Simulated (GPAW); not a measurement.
# CaS (Oldhamite) (Fm-3m) in GPAW: convergence with plane-wave cutoff (eV)

Aim: find how far plane-wave cutoff (eV) must go before the results for CaS (Oldhamite) settle, at PBEsol. This setting moves, with any that are tied to it; all else stays.

Program: GPAW 26.7.0. These are calculated values, not measurements. Logs are shortened: lines on timing, memory, paths and dates and some standing lists are left out, and cuts for length are marked. The log counts tension as positive stress, the text compression.

## Step 1: Starting point

It takes space group Fm-3m (No. 225, cubic). Conventional cell: a = 5.686 Å, b = 5.686 Å, c = 5.686 Å, α = 90.00°, β = 90.00°, γ = 90.00°. Around Ca (site symmetry m-3m) lie 6 S at 2.84 Å. Around S (site symmetry m-3m) lie 6 Ca at 2.84 Å.

## Step 2: With plane-wave cutoff (eV) 200

File run.py:

```python
from ase.dft.bandgap import bandgap
from ase.io import read, write
from ase.units import GPa
from gpaw import GPAW, PW, setup_paths

setup_paths.insert(0, '.')

atoms = read('CaS.xyz')

calc = GPAW(mode=PW(200),
            xc='PBEsol',
            kpts={'size': (8, 8, 8), 'gamma': True},
            occupations={'name': 'fermi-dirac', 'width': 0.05},
            nbands=16,
            convergence={'density': 1e-05, 'energy': 1e-05},
            maxiter=100,
            txt='gpaw.txt')
atoms.calc = calc
energy = atoms.get_potential_energy()
forces = atoms.get_forces()
stress = atoms.get_stress()
calc.write('gs.gpw')
write('result.traj', atoms)
print(f'Energy: {energy:.6f} eV')
print('Forces (eV/A):')
print(forces.round(4))
print('Stress (GPa):', (stress / GPa).round(3))
print('Fermi level:', round(calc.get_fermi_level(), 4), 'eV')
print(f'Gap: {bandgap(calc)[0]:.4f} eV, direct: {bandgap(calc, direct=True)[0]:.4f} eV')
```

File CaS.xyz:

```xyz
2
Lattice="0.0000000000 2.8430000000 2.8430000000 2.8430000000 0.0000000000 2.8430000000 2.8430000000 2.8430000000 0.0000000000" Properties=species:S:1:pos:R:3 pbc="T T T"
Ca     0.0000000000      0.0000000000      0.0000000000
S      2.8430000000      2.8430000000      2.8430000000
```

Potentials or basis: PAW data sets generated in the run's folder for this functional, pw.

The run is started by

```sh
$ gpaw-setup -f PBEsol Ca S
$ OMP_NUM_THREADS=1 python run.py
```

gpaw.txt:

```text
__  _  _
 | _ |_)|_||  |
 |__||  | ||/\| - 26.7.0

Input parameters:
  mode=PW(ecut=200.0),
  convergence={'density': 1e-05, 'energy': 1e-05},
  kpts=MonkhorstPack(size=(8, 8, 8), gamma=True),
  maxiter=100,
  nbands=16,
  occupations=Occupations(name='fermi-dirac', width=0.05),
  xc=XC(name='PBEsol')

Diagonalizing LCAO Hamiltonian
Converting LCAO to pw mode

                S

       Ca

Atoms  # Å, Bohr magnetons
|   | symbol |        x |        y |        z |    initial magnetic moments |
|---|--------|----------|----------|----------|-----------------------------|
| 0 |     Ca | 0.000000 | 0.000000 | 0.000000 | ( 0.0000,  0.0000,  0.0000) |
| 1 |      S | 2.843000 | 2.843000 | 2.843000 | ( 0.0000,  0.0000,  0.0000) |

Unit cell  # Å
| periodic |        x |        y |        z |  lengths |    angles |
|----------|----------|----------|----------|----------|-----------|
|      yes | 0.000000 | 2.843000 | 2.843000 | 4.020609 | 60.000000 |
|      yes | 2.843000 | 0.000000 | 2.843000 | 4.020609 | 60.000000 |
|      yes | 2.843000 | 2.843000 | 0.000000 | 4.020609 | 60.000000 |

Number of symmetries: 48
Symmetry operations  # r_c * U_cc + t_c -> r_c
|    | kind |            matrix            |
|----|------|------------------------------|
|  0 |  σ   |  1, 0, 0,  1, 0,-1,  1,-1, 0 |
|  1 |  C2  |  1, 0, 0,  1,-1, 0,  1, 0,-1 |
|  2 |  E   |  1, 0, 0,  0, 1, 0,  0, 0, 1 |
|  3 |  σ   |  1, 0, 0,  0, 0, 1,  0, 1, 0 |
|  4 |  C4  |  1, 0,-1,  1, 0, 0,  1,-1, 0 |
|  5 |  S6  |  1, 0,-1,  1,-1, 0,  1, 0, 0 |
|  6 |  σ   |  1, 0,-1,  0, 1,-1,  0, 0,-1 |
|  7 |  C3  |  1, 0,-1,  0, 0,-1,  0, 1,-1 |
|  8 |  S6  |  1,-1, 0,  1, 0, 0,  1, 0,-1 |
|  9 |  C4  |  1,-1, 0,  1, 0,-1,  1, 0, 0 |
| 10 |  C3  |  1,-1, 0,  0,-1, 1,  0,-1, 0 |
| 11 |  σ   |  1,-1, 0,  0,-1, 0,  0,-1, 1 |
| 12 |  σ   |  0, 1, 0,  1, 0, 0,  0, 0, 1 |
| 13 |  C4  |  0, 1, 0,  0, 1,-1, -1, 1, 0 |
| 14 |  C3  |  0, 1, 0,  0, 0, 1,  1, 0, 0 |
| 15 |  S6  |  0, 1, 0, -1, 1, 0,  0, 1,-1 |
| 16 |  C2  |  0, 1,-1,  1, 0,-1,  0, 0,-1 |
| 17 |  σ   |  0, 1,-1,  0, 1, 0, -1, 1, 0 |
| 18 |  S4  |  0, 1,-1,  0, 0,-1,  1, 0,-1 |
| 19 |  C4  |  0, 1,-1, -1, 1, 0,  0, 1, 0 |
| 20 |  C3  |  0, 0, 1,  1, 0, 0,  0, 1, 0 |
| 21 |  σ   |  0, 0, 1,  0, 1, 0,  1, 0, 0 |
| 22 |  S6  |  0, 0, 1,  0,-1, 1, -1, 0, 1 |
| 23 |  C4  |  0, 0, 1, -1, 0, 1,  0,-1, 1 |
| 24 |  S4  |  0, 0,-1,  1, 0,-1,  0, 1,-1 |
| 25 |  C3  |  0, 0,-1,  0, 1,-1,  1, 0,-1 |
| 26 |  C2  |  0, 0,-1,  0,-1, 0, -1, 0, 0 |
| 27 |  S6  |  0, 0,-1, -1, 0, 0,  0,-1, 0 |
| 28 |  S4  |  0,-1, 1,  1,-1, 0,  0,-1, 0 |
| 29 |  C4  |  0,-1, 1,  0, 0, 1, -1, 0, 1 |
| 30 |  C2  |  0,-1, 1,  0,-1, 0,  1,-1, 0 |
| 31 |  σ   |  0,-1, 1, -1, 0, 1,  0, 0, 1 |
| 32 |  C3  |  0,-1, 0,  1,-1, 0,  0,-1, 1 |
| 33 |  S6  |  0,-1, 0,  0, 0,-1, -1, 0, 0 |
| 34 |  S4  |  0,-1, 0,  0,-1, 1,  1,-1, 0 |
| 35 |  C2  |  0,-1, 0, -1, 0, 0,  0, 0,-1 |
| 36 |  C2  | -1, 1, 0,  0, 1, 0,  0, 1,-1 |
| 37 |  S6  | -1, 1, 0,  0, 1,-1,  0, 1, 0 |
| 38 |  S4  | -1, 1, 0, -1, 0, 1, -1, 0, 0 |
| 39 |  C3  | -1, 1, 0, -1, 0, 0, -1, 0, 1 |
| 40 |  S6  | -1, 0, 1,  0, 0, 1,  0,-1, 1 |
| 41 |  C2  | -1, 0, 1,  0,-1, 1,  0, 0, 1 |
| 42 |  C3  | -1, 0, 1, -1, 1, 0, -1, 0, 0 |
| 43 |  S4  | -1, 0, 1, -1, 0, 0, -1, 1, 0 |
| 44 |  C2  | -1, 0, 0,  0, 0,-1,  0,-1, 0 |
| 45 |  i   | -1, 0, 0,  0,-1, 0,  0, 0,-1 |
| 46 |  σ   | -1, 0, 0, -1, 1, 0, -1, 0, 1 |
| 47 |  C2  | -1, 0, 0, -1, 0, 1, -1, 1, 0 |

BZ-sampling:
  Number of BZ points: 512
  Number of IBZ points: 29

  Monkhorst-Pack size: [8, 8, 8]
  Monkhorst-Pack shift: [0.0625, 0.0625, 0.0625]

K-points  # in reciprocal-cell coordinates
|     |                                coordinates |     weight |
|-----|--------------------------------------------|------------|
|   0 | (  0.00000000,   0.00000000,   0.00000000) | 0.00195312 |
|   1 | (  0.12500000,   0.12500000,   0.00000000) | 0.01171875 |
|   2 | (  0.12500000,   0.12500000,   0.12500000) | 0.01562500 |
|   3 | (  0.25000000,   0.12500000,   0.12500000) | 0.02343750 |
|   4 | (  0.25000000,   0.25000000,   0.00000000) | 0.01171875 |
|   5 | (  0.25000000,   0.25000000,   0.12500000) | 0.04687500 |
|   6 | (  0.25000000,   0.25000000,   0.25000000) | 0.01562500 |
|   7 | (  0.37500000,   0.25000000,  -0.37500000) | 0.04687500 |
|   8 | (  0.37500000,   0.25000000,   0.12500000) | 0.04687500 |
|   9 | (  0.37500000,   0.25000000,   0.25000000) | 0.04687500 |
| ... |                                            |            |
|  28 | (  0.50000000,   0.50000000,   0.50000000) | 0.00781250 |

Plane wave coefficients: 304
Cutoff: 200.0 eV

Spin-components: 1 (collinear spins)
Bands:           16
Projectors:      10
Spin-degeneracy: 2
Datatype:        complex128

Parallelization:
  kpt:    1
  domain: 1
  band:   1

Density:
  Valence electrons: 16.0
  Components: 1
  Grid points: [14 14 14]
  Charge: 0.0  # |e|

Potential:
  Grid points: [14 14 14]

species:
  Ca:
    name:    Calcium
    Z:       20.0
    valence: 10
    core:    10
    charge:  0.0  # [|e|]
    compensation charges:
      type: gauss
      rc: 0.37  # [Å]
      lmax: 2
    cutoffs:
      filter: 2.10  # [Å]
      core: 1.17  # [Å]
    projectors
    | kind |    occ | energy [eV] | rcut [Å] |
    |------|--------|-------------|----------|
    |   3s |  2.000 |     -46.952 |    1.175 |
    |   4s |  2.000 |      -3.764 |    1.175 |
    |   3p |  6.000 |     -27.950 |    1.154 |
    |    p |        |      -0.738 |    1.154 |
    |    d |        |       0.000 |    0.937 |

    Using partial waves for Ca as LCAO basis

  S:
    name:    Sulfur
    Z:       16.0
    valence: 6
    core:    10
    charge:  0.0  # [|e|]
    compensation charges:
      type: gauss
      rc: 0.24  # [Å]
      lmax: 2
    cutoffs:
      filter: 1.77  # [Å]
      core: 1.66  # [Å]
    projectors
    | kind |    occ | energy [eV] | rcut [Å] |
    |------|--------|-------------|----------|
    |   3s |  2.000 |     -17.192 |    0.974 |
    |   3p |  4.000 |      -6.978 |    0.979 |
    |    s |        |      10.020 |    0.974 |
    |    p |        |      20.234 |    0.979 |
    |    d |        |       0.000 |    0.900 |

    Using partial waves for S as LCAO basis

Reference energy: -29327.751909  # eV

eigensolver:
  PPCG
  Converge bands: occupied
  niter=2

density mixing:
  MSR1-Mixer
  Pratt-step length: 0.05
  Maximum mixing coefficient: 0.75
  Old densities: 10
  SVD Regularization: 0.005
  Good broyden scale: 1.0
  Trust region scale: 1.0
  Backstep threshold: 4.0
  History deletion threshold: 6.0
  Fourier metric: weight=20.0, sigma=0.015

occupation numbers:
  Fermi-Dirac:
    width: 0.0500  # eV

poisson solver:
  ecut: 1600.0  # eV

xc functional:
  name: PBEsol with 2 nearest neighbor stencil

convergence criteria:
[... 6 lines left out ...]
|iter     | |      energy | eigst |  dens |
|---------|-|-------------|-------|-------|
|iter:   1| |  -10.401456 | -0.05 |       |
|iter:   2| |  -10.390182 | -2.03 | -1.19 |
|iter:   3| |  -10.288733 | -2.16 | -1.23 |
|iter:   4| |  -10.285020 | -3.74 | -1.63 |
|iter:   5| |  -10.286206 | -4.25 | -1.96 |
|iter:   6| |  -10.286218 | -5.95 | -3.02 |
|iter:   7| |  -10.286219c| -7.42c| -3.60 |
|iter:   8| |  -10.286219c| -8.25c| -4.20 |
|iter:   9| |  -10.286219c| -9.30c| -5.22c|

Converged in 9 steps
Energy contributions relative to reference atoms: (reference = -29327.751909)

Energy contributions:
  Kinetic:          14.431607
  Coulomb:         -13.244036
  Zero:              0.663381
  External:          0.000000
  Xc:              -12.137171
  Entropy:          -0.000000
  Spinorbit:         0.000000
  ----------------------------
  Free energy:     -10.286219
  Extrapolated:    -10.286219

dipole moment: (-18.786530, -18.786530, -18.786530)  # |e|*Ang

Fermi level: 5.566
Eigenvalues  # (at kpt = [0.000, 0.000, 0.000])
| band index |      eig [eV] | occ [0-2] |
|------------|---------------|-----------|
|          0 |       -34.910 |     2.000 |
|          1 |       -15.920 |     2.000 |
|          2 |       -15.920 |     2.000 |
|          3 |       -15.920 |     2.000 |
|          4 |        -7.146 |     2.000 |
|          5 |         4.200 |     2.000 |
[... 8 lines left out ...]
|         14 |        14.799 |     0.000 |
|         15 |        18.095 |     0.000 |

Gap: 2.318 eV
Transition (v -> c):
  (s=0, k=0, n=7, [0.00, 0.00, 0.00]) -> (s=0, k=24, n=8, [0.50, 0.50, 0.00])
Direct/indirect transitions are different
Direct gap: 3.146 eV
Transition at: (s=0, k=24, n=7, [0.50, 0.50, 0.00])

Forces  # eV/Ang
|       x |        y |        z |
|---------|----------|----------|
| 0.00000 | -0.00000 | -0.00000 |  # Ca   0
| 0.00000 |  0.00000 |  0.00000 |  # S    1

Stress tensor  # eV/Ang^3
|        x |        y |        z |
|----------|----------|----------|
| 0.014214 | 0.000000 | 0.000000 |
| 0.000000 | 0.014214 | 0.000000 |
| 0.000000 | 0.000000 | 0.014214 |

# Writing to gs.gpw (mode='')
```

Wall time 7.6 s (1 thread of Intel Xeon Platinum 8259CL at 2.50GHz (Skylake/Cascade Lake), shared host); peak memory 0.12 GiB.

What came out:

| Item | Value |
| --- | --- |
| Free energy | -10.2862 eV |
| Pressure | -2.3 GPa |
| Band gap on the k mesh | 2.32 eV, indirect (least direct gap 3.15 eV) |

## Step 3: With plane-wave cutoff (eV) 250

Edit run.py of step 2 so:

```diff
@@ -9,3 +9,3 @@
 
-calc = GPAW(mode=PW(200),
+calc = GPAW(mode=PW(250),
             xc='PBEsol',
```

CaS.xyz is that of step 2.

Potentials or basis: PAW data sets generated in the run's folder for this functional, pw.

The run is started by

```sh
$ gpaw-setup -f PBEsol Ca S
$ OMP_NUM_THREADS=1 python run.py
```

Run time: 8.5 s. Hardware: 1 thread of Intel Xeon Platinum 8259CL at 2.50GHz (Skylake/Cascade Lake), shared host; peak memory 0.13 GiB.

What came out:

| Item | Value |
| --- | --- |
| Free energy | -10.5164 eV |
| Pressure | -4.2 GPa |
| Band gap on the k mesh | 2.28 eV, indirect (least direct gap 3.11 eV) |

## Step 4: With plane-wave cutoff (eV) 300

Edit run.py of step 3 so:

```diff
@@ -9,3 +9,3 @@
 
-calc = GPAW(mode=PW(250),
+calc = GPAW(mode=PW(300),
             xc='PBEsol',
```

CaS.xyz is that of step 3.

The run is started by

```sh
$ gpaw-setup -f PBEsol Ca S
$ OMP_NUM_THREADS=1 python run.py
```

It took 12 s on 1 thread of Intel Xeon Platinum 8259CL at 2.50GHz (Skylake/Cascade Lake), shared host; peak memory 0.13 GiB.

What came out:

```yaml
Free_energy: -10.7506 eV
Pressure: -3.9 GPa
Band_gap_on_the_k_mesh: 2.25 eV, indirect (least direct gap 3.08 eV)
```

## Step 5: With plane-wave cutoff (eV) 350

Edit run.py of step 4 so:

```diff
@@ -9,3 +9,3 @@
 
-calc = GPAW(mode=PW(300),
+calc = GPAW(mode=PW(350),
             xc='PBEsol',
```

CaS.xyz is that of step 4.

The run is started by

```sh
$ gpaw-setup -f PBEsol Ca S
$ OMP_NUM_THREADS=1 python run.py
```

It took 13 s on 1 thread of Intel Xeon Platinum 8259CL at 2.50GHz (Skylake/Cascade Lake), shared host; peak memory 0.13 GiB.

What came out:

| Property | Result |
| --- | --- |
| Free energy | -10.8927 eV |
| Pressure | -2.8 GPa |
| Band gap on the k mesh | 2.25 eV, indirect (least direct gap 3.08 eV) |

## Step 6: With plane-wave cutoff (eV) 400

Edit run.py of step 5 so:

```diff
@@ -9,3 +9,3 @@
 
-calc = GPAW(mode=PW(350),
+calc = GPAW(mode=PW(400),
             xc='PBEsol',
```

CaS.xyz is that of step 5.

Potentials or basis: PAW data sets generated in the run's folder for this functional, pw.

The run is started by

```sh
$ gpaw-setup -f PBEsol Ca S
$ OMP_NUM_THREADS=1 python run.py
```

It took 11 s on 1 thread of Intel Xeon Platinum 8259CL at 2.50GHz (Skylake/Cascade Lake), shared host; peak memory 0.14 GiB.

Results:

| Quantity | Value |
| --- | --- |
| Free energy | -10.9544 eV |
| Pressure | -1.9 GPa |
| Band gap on the k mesh | 2.25 eV, indirect (least direct gap 3.08 eV) |

## Step 7: With plane-wave cutoff (eV) 500

Edit run.py of step 6 so:

```diff
@@ -9,3 +9,3 @@
 
-calc = GPAW(mode=PW(400),
+calc = GPAW(mode=PW(500),
             xc='PBEsol',
```

CaS.xyz is that of step 6.

The run is started by

```sh
$ gpaw-setup -f PBEsol Ca S
$ OMP_NUM_THREADS=1 python run.py
```

Wall time 17 s (1 thread of Intel Xeon Platinum 8259CL at 2.50GHz (Skylake/Cascade Lake), shared host); peak memory 0.14 GiB.

The run converged. Its results:

* Free energy: -10.9833 eV
* Pressure: -1.4 GPa
* Band gap on the k mesh: 2.25 eV, indirect (least direct gap 3.08 eV)

## Step 8: With plane-wave cutoff (eV) 600

Edit run.py of step 7 so:

```diff
@@ -9,3 +9,3 @@
 
-calc = GPAW(mode=PW(500),
+calc = GPAW(mode=PW(600),
             xc='PBEsol',
```

CaS.xyz is that of step 7.

The run is started by

```sh
$ gpaw-setup -f PBEsol Ca S
$ OMP_NUM_THREADS=1 python run.py
```

Run time: 19 s. Hardware: 1 thread of Intel Xeon Platinum 8259CL at 2.50GHz (Skylake/Cascade Lake), shared host; peak memory 0.16 GiB.

Results (log left out):

```
Free energy            : -10.9892 eV
Pressure               : -1.4 GPa
Band gap on the k mesh : 2.25 eV, indirect (least direct gap 3.08 eV)
```

## Step 9: With plane-wave cutoff (eV) 800

Edit run.py of step 8 so:

```diff
@@ -9,3 +9,3 @@
 
-calc = GPAW(mode=PW(600),
+calc = GPAW(mode=PW(800),
             xc='PBEsol',
```

CaS.xyz is that of step 8.

Potentials or basis: PAW data sets generated in the run's folder for this functional, pw.

The run is started by

```sh
$ gpaw-setup -f PBEsol Ca S
$ OMP_NUM_THREADS=1 python run.py
```

It took 29 s on 1 thread of Intel Xeon Platinum 8259CL at 2.50GHz (Skylake/Cascade Lake), shared host; peak memory 0.18 GiB.

Results (log left out):

| Quantity | Value |
| --- | --- |
| Free energy | -10.9947 eV |
| Pressure | -1.3 GPa |
| Band gap on the k mesh | 2.25 eV, indirect (least direct gap 3.08 eV) |

## Step 10: With plane-wave cutoff (eV) 1000

Edit run.py of step 9 so:

```diff
@@ -9,3 +9,3 @@
 
-calc = GPAW(mode=PW(800),
+calc = GPAW(mode=PW(1000),
             xc='PBEsol',
```

CaS.xyz is that of step 9.

The run is started by

```sh
$ gpaw-setup -f PBEsol Ca S
$ OMP_NUM_THREADS=1 python run.py
```

Run time: 32 s. Hardware: 1 thread of Intel Xeon Platinum 8259CL at 2.50GHz (Skylake/Cascade Lake), shared host; peak memory 0.21 GiB.

The run converged. Its results:

| Item | Value |
| --- | --- |
| Free energy | -10.9963 eV |
| Pressure | -1.3 GPa |
| Band gap on the k mesh | 2.25 eV, indirect (least direct gap 3.08 eV) |

## Step 11: Result

```
plane-wave cutoff (eV)  energy less the tightest run, at zero smearing (meV/atom)  pressure (GPa)  gap on the mesh (eV)  SCF cycles  CPU time (s)  peak memory (GiB)
                   200                                                     355.04           -2.28                 2.318           9           7.6               0.12
                   250                                                     239.95           -4.19                 2.282          10           8.5               0.13
                   300                                                     122.86           -3.95                 2.250          10            12               0.13
                   350                                                      51.80           -2.80                 2.250          10            13               0.13
                   400                                                      20.94           -1.94                 2.251          10            11               0.14
                   500                                                       6.50           -1.41                 2.251          10            17               0.14
                   600                                                       3.54           -1.36                 2.251          10            19               0.16
                   800                                                       0.79           -1.33                 2.251          10            29               0.18
                  1000                                                       0.00           -1.31                 2.251          10            32               0.21
```

Against the tightest run, the energy stays within 1 meV/atom from 800 on; the pressure stays within 0.1 GPa from 600 on; the gap on the mesh stays within 0.01 eV from 300 on. The tightest run that finished is the yardstick and may itself not be fully converged.
